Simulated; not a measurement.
The system is TiMo.

```
CELL_PARAMETERS angstrom
1.59357 -2.36042 0.00000
1.59357 2.36042 0.00000
0.00000 0.00000 4.25072
ATOMIC_POSITIONS crystal
Mo 0.00000 0.00000 0.00000
Ti 0.50000 0.50000 0.50000
```

The cell comes from a database or a generator and needn't be the stable form of this composition.

| Quantity | Value |
| --- | --- |
| Program | unnamed code |
| Task | single point |
| Functional | PBE |
| Potentials or basis | all-electron LAPW, scalar-relativistic |
| Cutoff | 263 eV (chosen from the basis error) |
| Basis error allowed | 0.001 eV/atom |
| k mesh | 10 × 10 × 6 |
| Occupations | fermi-dirac, width 0.05 eV |
| Spin | no spin polarisation |

On this cell: pressure -0.3 GPa; largest force under 0.003 eV/Å; band gap on the k mesh none (metal or under the smearing width).

The same run follows on a disturbed copy (atoms moved at random, drawn with an rms of 0.05 Å):

```xyz
2
Lattice="1.5936 -2.3604 0.0000 1.5936 2.3604 0.0000 0.0000 0.0000 4.2507" Properties=species:S:1:pos:R:3 pbc="T T T"
Mo    0.0211   -0.0085    0.0239
Ti    1.5814   -0.0215    2.1206
```

Task: What does the disturbed cell give?

Result: The energy (extrapolated to zero smearing) moves by +3.0 meV/atom; pressure -0.2 GPa; largest force 0.264 eV/Å; band gap on the k mesh none (metal or under the smearing width).

Forces on the atoms (eV/Å):
```
Mo  -0.205 -0.039 -0.162
Ti   0.205  0.039  0.162
```

Stress tensor (GPa, compression positive):
```
-0.10 -0.02  0.05
-0.02 -1.53  0.02
 0.05  0.02  1.00
```

Time and hardware: of two timed runs behind this (PBE single point; inputs of 2 atoms), the shorter needed 71 s of wall time and the longer 3.7 min, on one thread of Intel Xeon at 2.5 GHz (Skylake/Cascade Lake). Launch command: `dft run input.yaml --threads 1 --pin off --max-ram 3072MiB --backend cpu --events-out ev --progress --plain --runs-dir out`. The hosts were shared, and the program was a development build.
